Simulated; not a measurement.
## Run times of several calculations on Si3N4 with oxygen replacing N

Si3N4 with oxygen replacing N, cell charge +1. Cell: 42 atoms, space group P1, a = 7.595 Å, b = 7.595 Å, c = 8.707 Å, α = 90.00°, β = 90.00°, γ = 120.00°.

All runs are DFT with the program on 1 thread of Arm Neoverse V2 (aarch64; 8 cores open to the job, memory cap 3.0 GiB, no GPU), a shared host.

Problem. Rank the runs by wall time, shortest first.
A. single point at relaxed positions, r2SCAN, 500 eV, 3×3×2 k-points, smearing 0.01 eV
B. single point, PBE, 420 eV, 3×3×2 k-points, smearing 0.01 eV
C. relaxation of the ions, PBE, 420 eV, 3×3×2 k-points, smearing 0.01 eV

Solution. B (1.8 min, 0.94 GiB), A (3.2 min, 1.7 GiB), C (9.9 min, 1.1 GiB).
